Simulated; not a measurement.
Runs of the program on MoP. The structure is hexagonal, space group P-6m2 (No. 187). The conventional cell has a = 3.223 Å, b = 3.223 Å, c = 3.191 Å, α = 90.00°, β = 90.00°, γ = 120.00°. Mo (site symmetry -6m2) is surrounded by 6 P at 2.45 Å. Around P (site symmetry -6m2) lie 6 Mo at 2.45 Å.

| task | level | potentials or basis | spin | U | cell | k mesh | cutoff (eV) | smearing | driver | optimizer | fmax | steps | filter | other keys | gap on the mesh (eV) | pressure (GPa) | moment (μB) |
| --- | --- | --- | --- | --- | --- | --- | --- | --- | --- | --- | --- | --- | --- | --- | --- | --- | --- |
| relaxation of cell and atoms | revPBE+d4+U | as the typed override names | non-collinear, program default start, SOC | Mo d U = 7 eV | relaxed | 7 × 7 × 6 | 420 | gaussian 0.15 eV | calculator | BFGS | 0.01 | 30 | FrechetCellFilter | hamiltonian.pseudopotentials = kind paw_fr; … | - | 0.0 | 0.00 |
| single point | BLYP+D4 | built-in PAW | SOC, no magnetisation | - | volume scaled by 1.25 | 10 × 10 × 8 | 420 | methfessel-paxton 0.1 eV | calculator | - | - | - | - | - | - | -29.5 | - |
| band structure | PBEsol+D3(BJ) | built-in PAW | non-collinear, ferromagnetic start, SOC | - | atoms moved at random, drawn with an rms of 0.1 Å | 7 × 7 × 6 | 420 | fermi-dirac 0.01 eV | - | - | - | - | - | - | none | -7.5 | 0.00 |
| density of states | PBE+U | PseudoDojo standard (PBE files) | off | Mo d U = 6.2 eV | as given | 10 × 10 × 8 | 1088 | gaussian 0.01 eV | - | - | - | - | - | scf.occupations.method = gaussian; scf.occupations.width = 0.01 | none | 3.2 | - |
| atomic charges | r2SCAN+U | built-in PAW | off | Mo d U = 4.5 eV | as given | 10 × 10 × 8 | 500 | cold 0.05 eV | - | - | - | - | - | - | none | (a) | - |

Q: Estimate the missing entries.

A: (a) -0.6.

Caveats: the U is typed as a test and isn't derived for this compound (some runs); the potentials were made for another functional, which shifts forces and pressure (some runs); the PAW data sets come from PBE, with cores solved anew for the run's functional, which leaves a small shift of forces and pressure (some runs); U without spin polarisation on a metal has little footing (some runs); pairwise dispersion overbinds metals, which lowers pressure and volume (some runs); the starting moments weren't kept (some runs); the thresholds are loose for stress (some runs).

A k mesh can miss the band edges, and rows without SOC leave out spin-orbit coupling on Mo.

A gap of «none» marks a metal or a gap under the smearing width.

Cost: 5 timed runs behind this (inputs of 2 atoms) took 9.2 s to 2.1 min of wall time each (median 31 s), on 1 to 2 threads of Arm Neoverse V1. Of these: BLYP+D4 single point with spin-orbit coupling, 9.2 s on 2 threads; revPBE+U cell relaxation, 31 s on 2 threads; PBEsol+D3(BJ) band structure with spin-orbit coupling, 2.1 min on one thread. Launch command of the longest: `dft run input.yaml --threads 1 --pin off --max-ram 2560MiB --backend cpu --events-out ev --progress --plain --runs-dir out`. Each time covers all that its run computed. The hosts were shared, so the times are rough. The program was a development build.
